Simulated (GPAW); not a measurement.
Crystal: BP.

```
CELL_PARAMETERS angstrom
0.00000 2.26900 2.26900
2.26900 0.00000 2.26900
2.26900 2.26900 0.00000
ATOMIC_POSITIONS crystal
P 0.75000 0.75000 0.75000
B 0.00000 0.00000 0.00000
```

- Program: GPAW 26.7.0
- Task: relaxation of cell and atoms
- Functional: RPBE
- Dispersion: D3(BJ)
- Potentials or basis: the program's PAW data sets (release 1.2.1) made for this functional
- Cutoff: 800 eV
- Basis: pw
- k mesh: 10 × 10 × 10
- Occupations: fermi-dirac, width 0.05 eV
- Spin: no spin polarisation

At the start: pressure -14.8 GPa; volume 11.68 Å³/atom.

**Question.** Where does the relaxation end?

**Answer.** Over 4 steps the energy falls by 51.9 meV/atom and the volume is 10.63 Å³/atom (-9.0 %); space group F-43m (No. 216, to 0.05 Å).

The path:
```tsv
step	energy change (eV)	largest force (eV/Å)	pressure (GPa)	volume (Å³)
1	0.0000	0.0000	-14.82	23.36
2	-0.0440	0.0000	-11.72	22.83
3	-0.1030	0.0000	1.34	21.10
4	-0.1037	0.0000	-0.09	21.26
```

Final structure:
```xyz
2
Lattice="0.0000 2.1987 2.1987 2.1987 0.0000 2.1987 2.1987 2.1987 0.0000" Properties=species:S:1:pos:R:3 pbc="T T T"
P     3.2981    3.2981    3.2981
B     0.0000    0.0000    0.0000
```

Caveat: the real-space grid changes only in steps as the cell moves.

Time and hardware: the RPBE+D3(BJ) cell relaxation behind this (2 atoms in its input) took 50 s of wall time on one thread of Arm Neoverse V1. The host was shared with other jobs, which can slow a run.
